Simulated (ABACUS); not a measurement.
# Nb (Im-3m) in ABACUS: equation of state

Aim: energy against volume of Nb in PBE, for its equilibrium volume and stiffness.

Everything below comes from runs of ABACUS 3.10.1. Logs are shortened: lines on timing, memory, paths and dates and some standing lists are left out, and cuts for length are marked.

**What was measured.**

From “Pressure effects on the electronic structure and superconductivity of (TaNb)0.67(HfZrTi)0.33 high entropy alloy”, 2019, arxiv:1910.08312, for a bulk crystal of Nb: bulk modulus 169 GPa.

How close the calculation comes is told below.

### 1 The structure

Symmetry: Im-3m, No. 229, cubic system. The conventional cell has a = 3.328 Å, b = 3.328 Å, c = 3.328 Å, α = 90.00°, β = 90.00°, γ = 90.00°. Nb (site symmetry m-3m) has 8 Nb at 2.88 Å as nearest neighbours.

### 2 Equation of state, PBE, 17.32 Å³/atom (volume scaled by 0.94)

INPUT

```
INPUT_PARAMETERS
suffix              Nb
calculation         scf
basis_type          pw
pseudo_dir          ./
symmetry            1
dft_functional      pbe
ecutwfc             82
pseudo_rcut         10
nspin               1
nbands              11
ks_solver           dav
smearing_method     fd
smearing_sigma      0.00367493
scf_thr             1e-08
scf_nmax            100
mixing_type         broyden
mixing_beta         0.7
cal_force           1
cal_stress          1
kpar                4
```

STRU

```
ATOMIC_SPECIES
Nb 92.9064 Nb.upf

LATTICE_CONSTANT
1.8897261246

LATTICE_VECTORS
-1.6299823056 1.6299823056 1.6299823056
1.6299823056 -1.6299823056 1.6299823056
1.6299823056 1.6299823056 -1.6299823056

ATOMIC_POSITIONS
Direct

Nb
0.0
1
0.0000000000 0.0000000000 0.0000000000 1 1 1
```

KPT

```
K_POINTS
0
Gamma
11 11 11 0 0 0
```

Potentials or basis: PseudoDojo NC SR 0.4.1 PBE standard, plane waves.

On the command line:

```bash
$ OMP_NUM_THREADS=1 mpirun -np 4 abacus > log
```

running log:

```text
ABACUS v3.10.1

               Atomic-orbital Based Ab-initio Computation at UStc

 ------------------------------------------------------------------------------------

 READING GENERAL INFORMATION
                           global_out_dir = OUT.Nb/
                           global_in_card = INPUT
                               pseudo_dir = ./
                              orbital_dir =
                                    DSIZE = 4
                                    GSIZE = 1

 READING UNITCELL INFORMATION
                                    ntype = 1
                  lattice constant (Bohr) = 1.88973
              lattice constant (Angstrom) = 1

 READING ATOM TYPE 1
                               atom label = Nb
                      L=0, number of zeta = 1
                      L=1, number of zeta = 1
                      L=2, number of zeta = 1
             number of atom for this type = 1

                        TOTAL ATOM NUMBER = 1
DIRECT COORDINATES
    atom                   x                   y                   z     mag                  vx                  vy                  vz
taud_Nb1            0.0000000000        0.0000000000        0.0000000000  0.0000        0.0000000000        0.0000000000        0.0000000000

                          Volume (Bohr^3) = 116.898
                             Volume (A^3) = 17.3224

 Lattice vectors: (Cartesian coordinate: in unit of a_0)
             -1.62998            +1.62998            +1.62998
             +1.62998            -1.62998            +1.62998
             +1.62998            +1.62998            -1.62998
 Reciprocal vectors: (Cartesian coordinate: in unit of 2 pi/a_0)
                   +0           +0.306752           +0.306752
            +0.306752                  +0           +0.306752
            +0.306752           +0.306752                  +0
 The esolver type has been set to : ksdft_pw

                PAO radial cut off (Bohr) = 10

 Read in pseudopotential file is Nb.upf
                     pseudopotential type = NC
          exchange-correlation functional = PBE
                 nonlocal core correction = 1
                        valence electrons = 13
                                     lmax = 2
                           number of zeta = 4
[... 5 lines left out ...]
                           L of projector = 2
                           L of projector = 2
     initial pseudo atomic orbital number = 10

 SETUP THE ELECTRONS NUMBER
            electron number of element Nb = 13
      total electron number of element Nb = 13
            AUTOSET number of electrons:  = 13
                           occupied bands = 7
                                   NBANDS = 11
                                   NLOCAL = 9
[... 147 lines left out ...]

 Init Non-Local PseudoPotential table :
 Init Non-Local-Pseudopotential done.

                                     npwx = 1481

 Make real space PAO into reciprocal space.
       max mesh points in Pseudopotential = 1001
     dq(describe PAO in reciprocal space) = 0.01
                                    max q = 1091

 number of pseudo atomic orbitals for Nb is 4
WARNING: norm of atomic wavefunction # 3 of atomic type Nb is 0.999884, renormalized
WARNING: norm of atomic wavefunction # 4 of atomic type Nb is 0.999302, renormalized

 -------------------------------------------
 SELF-CONSISTENT
 -------------------------------------------
                                 init_chg = atomic

 PW ALGORITHM --------------- ION=   1  ELEC=   1--------------------------------
 Notice: Threshold on eigenvalues was too large.
 hsover_error=0.13 > DRHO=0.0807656
 Origin diag ethr = 0.01
 New diag ethr = 0.000621274

 Density error is 0.0826752812304
                          Error Threshold = 0.000621274032374
----------------------------------------------------------
     Energy           Rydberg                 eV
----------------------------------------------------------
 E_KohnSham     -124.5539685067      -1694.6436802037
 E_Harris       -126.2162350206      -1717.2599763870
 E_Fermi        1.4253567863         19.3929739761
----------------------------------------------------------
[... 51 lines left out ...]
 Density error is 1.23117621218e-09
                          Error Threshold = 3.08516195653e-10
----------------------------------------------------------
     Energy           Rydberg                 eV
----------------------------------------------------------
 E_KohnSham     -124.5694409929      -1694.8541941777
 E_KS(sigma->0) -124.5688641208      -1694.8463454313
 E_Harris       -124.5694789788      -1694.8547110025
 E_band         -3.9551665422        -53.8128015130
 E_one_elec     -12.9758084270       -176.5449307639
 E_Hartree      14.4271194623        196.2910304142
 E_xc           -26.1841281052       -356.2533393922
 E_Ewald        -99.8354701790       -1358.3312569429
 E_entropy(-TS) -0.0011537440        -0.0156974928
 E_descf        0.0000000000         0.0000000000
 E_exx          0.0000000000         0.0000000000
 E_Fermi        1.3800564801         18.7766316917
----------------------------------------------------------

 charge density convergence is achieved
 final etot is -1694.8541942 eV
 EFERMI = 18.776631692 eV

 STATE ENERGY(eV) AND OCCUPATIONS    NSPIN == 1
 1/14 kpoint (Cartesian) = 0.0000 0.0000 0.0000 (1481 pws)
       1       -35.4916     0.00150263
       2       -10.7184     0.00150263
       3       -10.7184     0.00150263
       4       -10.7184     0.00150263
       5        12.8398     0.00150263
       6        19.1637    6.52246e-07
       7        19.1637    6.52246e-07
       8        19.1637    6.52246e-07
       9        22.2004    2.74326e-33
      10        22.2004    2.74326e-33
      11        33.2237        0.00000
[... 53 lines left out ...]
 6/14 kpoint (Cartesian) = 0.13943 -0.13943 0.0000 (1462 pws)
       1       -35.2092      0.0180316
       2       -12.2204      0.0180316
       3       -11.1885      0.0180316
       4       -10.7344      0.0180316
       5        14.9613      0.0180316
       6        17.0663      0.0180316
       7        21.0433    3.69827e-22
       8        22.2945    5.01703e-33
       9        22.9345    1.38463e-38
      10        25.2802    5.84941e-59
      11        30.7552        0.00000

[... levels at 8 further k points ...]

------------------------------------------------------------------------------------------
 TOTAL-FORCE (eV/Angstrom)
------------------------------------------------------------------------------------------
                       Nb1         0.0000000000         0.0000000000         0.0000000000
------------------------------------------------------------------------------------------

----------------------------------------------------------------
 TOTAL-STRESS (KBAR)
----------------------------------------------------------------
        95.1484876622         0.0000000000         0.0000000000
         0.0000000000        95.1484876622        -0.0000000000
        -0.0000000000        -0.0000000000        95.1484876622
----------------------------------------------------------------
 TOTAL-PRESSURE: 95.148488 KBAR

 --------------------------------------------
 !FINAL_ETOT_IS -1694.8541941776989006 eV
 --------------------------------------------
```

stdout:

```text
ABACUS v3.10.1

               Atomic-orbital Based Ab-initio Computation at UStc

%%%%%%%%%%%%%%%%%%%%%%%%%%%%%%%%%%%%%%%%%%%%%%%%%%%%%%%%%%%%%%%%%%%%%%%%%%%%%%%%%%%%%%%%%%%%%%%%%%%%%%%%%
 Warning: the number of valence electrons in pseudopotential > 5 for Nb: [Kr] 4d4 5s1
[... 31 lines left out ...]
 TOTAL-STRESS (KBAR)
----------------------------------------------------------------
        95.1484876622         0.0000000000         0.0000000000
         0.0000000000        95.1484876622        -0.0000000000
        -0.0000000000        -0.0000000000        95.1484876622
----------------------------------------------------------------
 TOTAL-PRESSURE: 95.148488 KBAR
```

Run time: 1.8 s. Hardware: 4 MPI ranks of Intel Xeon Platinum 8559C (Emerald Rapids), shared host; peak memory 0.24 GiB.

Results:

* Free energy: -1694.8542 eV
* Pressure: 9.5 GPa
* Band gap on the k mesh: none (metal or under the smearing width)

### 3 Equation of state, PBE, 17.69 Å³/atom (volume scaled by 0.96)

INPUT is that of step 2.

STRU

```
ATOMIC_SPECIES
Nb 92.9064 Nb.upf

LATTICE_CONSTANT
1.8897261246

LATTICE_VECTORS
-1.6414614324 1.6414614324 1.6414614324
1.6414614324 -1.6414614324 1.6414614324
1.6414614324 1.6414614324 -1.6414614324

ATOMIC_POSITIONS
Direct

Nb
0.0
1
0.0000000000 0.0000000000 0.0000000000 1 1 1
```

KPT is that of step 2.

Potentials or basis: PseudoDojo NC SR 0.4.1 PBE standard, plane waves.

On the command line:

```bash
$ OMP_NUM_THREADS=1 mpirun -np 4 abacus > log
```

Run time: 1.9 s. Hardware: 4 MPI ranks of Intel Xeon Platinum 8559C (Emerald Rapids), shared host; peak memory 0.24 GiB.

It converged, with:

```
Free energy            : -1694.8714 eV
Pressure               : 5.4 GPa
Band gap on the k mesh : none (metal or under the smearing width)
```

### 4 Equation of state, PBE, 18.06 Å³/atom (volume scaled by 0.98)

INPUT is that of step 3.

STRU

```
ATOMIC_SPECIES
Nb 92.9064 Nb.upf

LATTICE_CONSTANT
1.8897261246

LATTICE_VECTORS
-1.6527822138 1.6527822138 1.6527822138
1.6527822138 -1.6527822138 1.6527822138
1.6527822138 1.6527822138 -1.6527822138

ATOMIC_POSITIONS
Direct

Nb
0.0
1
0.0000000000 0.0000000000 0.0000000000 1 1 1
```

KPT is that of step 3.

On the command line:

```bash
$ OMP_NUM_THREADS=1 mpirun -np 4 abacus > log
```

Run time: 1.8 s. Hardware: 4 MPI ranks of Intel Xeon Platinum 8559C (Emerald Rapids), shared host; peak memory 0.24 GiB.

The run converged. Its results:

```yaml
Free_energy: -1694.8796 eV
Pressure: 1.7 GPa
Band_gap_on_the_k_mesh: none (metal or under the smearing width)
```

### 5 Equation of state, PBE, 18.43 Å³/atom

INPUT is that of step 4.

STRU

```
ATOMIC_SPECIES
Nb 92.9064 Nb.upf

LATTICE_CONSTANT
1.8897261246

LATTICE_VECTORS
-1.6639500000 1.6639500000 1.6639500000
1.6639500000 -1.6639500000 1.6639500000
1.6639500000 1.6639500000 -1.6639500000

ATOMIC_POSITIONS
Direct

Nb
0.0
1
0.0000000000 0.0000000000 0.0000000000 1 1 1
```

KPT is that of step 4.

On the command line:

```bash
$ OMP_NUM_THREADS=1 mpirun -np 4 abacus > log
```

Run time: 1.8 s. Hardware: 4 MPI ranks of Intel Xeon Platinum 8559C (Emerald Rapids), shared host; peak memory 0.24 GiB.

Results (log left out):

```yaml
Free_energy: -1694.8795 eV
Pressure: -1.8 GPa
Band_gap_on_the_k_mesh: none (metal or under the smearing width)
```

### 6 Equation of state, PBE, 18.80 Å³/atom (volume scaled by 1.02)

INPUT is that of step 5.

STRU

```
ATOMIC_SPECIES
Nb 92.9064 Nb.upf

LATTICE_CONSTANT
1.8897261246

LATTICE_VECTORS
-1.6749698576 1.6749698576 1.6749698576
1.6749698576 -1.6749698576 1.6749698576
1.6749698576 1.6749698576 -1.6749698576

ATOMIC_POSITIONS
Direct

Nb
0.0
1
0.0000000000 0.0000000000 0.0000000000 1 1 1
```

KPT is that of step 5.

Potentials or basis: PseudoDojo NC SR 0.4.1 PBE standard, plane waves.

On the command line:

```bash
$ OMP_NUM_THREADS=1 mpirun -np 4 abacus > log
```

Run time: 1.8 s. Hardware: 4 MPI ranks of Intel Xeon Platinum 8559C (Emerald Rapids), shared host; peak memory 0.24 GiB.

The run converged. Its results:

```yaml
Free_energy: -1694.8718 eV
Pressure: -5.0 GPa
Band_gap_on_the_k_mesh: none (metal or under the smearing width)
```

### 7 Equation of state, PBE, 19.17 Å³/atom (volume scaled by 1.04)

INPUT is that of step 6.

STRU

```
ATOMIC_SPECIES
Nb 92.9064 Nb.upf

LATTICE_CONSTANT
1.8897261246

LATTICE_VECTORS
-1.6858465900 1.6858465900 1.6858465900
1.6858465900 -1.6858465900 1.6858465900
1.6858465900 1.6858465900 -1.6858465900

ATOMIC_POSITIONS
Direct

Nb
0.0
1
0.0000000000 0.0000000000 0.0000000000 1 1 1
```

KPT is that of step 6.

On the command line:

```bash
$ OMP_NUM_THREADS=1 mpirun -np 4 abacus > log
```

It took 1.8 s on 4 MPI ranks of Intel Xeon Platinum 8559C (Emerald Rapids), shared host; peak memory 0.24 GiB.

It converged, with:

* Free energy: -1694.8571 eV
* Pressure: -7.9 GPa
* Band gap on the k mesh: none (metal or under the smearing width)

(Continued in part 2 of 2.)
